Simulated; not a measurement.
## CrB2: equation of state with PBE

CrB2:

```
Cr B
1.0
     2.97000    0.00000    0.00000
    -1.48500    2.57210    0.00000
     0.00000    0.00000    3.07000
Cr B
1 2
Direct
  0.00000 0.00000 0.00000
  0.66667 0.33333 0.50000
  0.33333 0.66667 0.50000
```

```yaml
Program: an electronic-structure code
Task: equation of state
Functional: PBE
Potentials_or_basis: built-in PAW
Cutoff: 420 eV
Density_cutoff: 1680 eV
k_mesh: 10 × 10 × 9
Occupations: fermi-dirac, width 0.05 eV
Spin: collinear spin, ferromagnetic start
Starting_moments: "[3.0, 0.0, 0.0] μB"
```

```
Equilibrium volume                        : 7.68 Å³/atom
Bulk modulus at fixed shape and positions : 254 GPa
Pressure derivative of the bulk modulus   : 5.8 (rough: it moves with the points fitted)
```

Energy against volume, from the lowest point:
```csv
volume (Å³/atom),energy (meV/atom)
7.348,12.16
7.505,3.22
7.661,0.00
7.817,1.89
7.974,8.34
8.130,18.82
8.286,32.32
```

All runs of the series together: 10 s on 2 threads of AMD EPYC 9R45 96-Core Processor (Zen 5) (shared host).

Caveat: the cell was scaled at fixed shape and fractional positions, which overstates the stiffness of a crystal with free parameters, most of all of layers and chains.
